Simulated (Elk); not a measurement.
# CaS (Oldhamite) in Elk: the effect of functional

Crystal: CaS (Oldhamite).

```
Ca S
1.0
     0.00000    2.84300    2.84300
     2.84300    0.00000    2.84300
     2.84300    2.84300    0.00000
Ca S
1 1
Direct
  0.00000 0.00000 0.00000
  0.50000 0.50000 0.50000
```

Alike in all runs:

```yaml
Program: Elk 11.2.3 (patched build)
Task: band structure
Potentials_or_basis: APW+lo
rgkmax: 8
k_mesh: 8 × 8 × 8
Occupations: fermi-dirac, width 0.05 eV
Spin: no spin polarisation
```

```tsv
functional	gap on the mesh (eV)
LDA	2.14
PBEsol	2.23
TB-mBJ	?
```

Problem. What does the run with functional TB-mBJ give?

Solution. gap on the mesh 3.32 eV.

Caveats: this is a model potential without an energy functional, so only levels have meaning (some runs).

Time and hardware: 3 timed runs behind this (inputs of 2 atoms) took 10 to 47 s of wall time each, on 2 threads of Arm Neoverse V1. The hosts were shared with other jobs, which can slow a run.
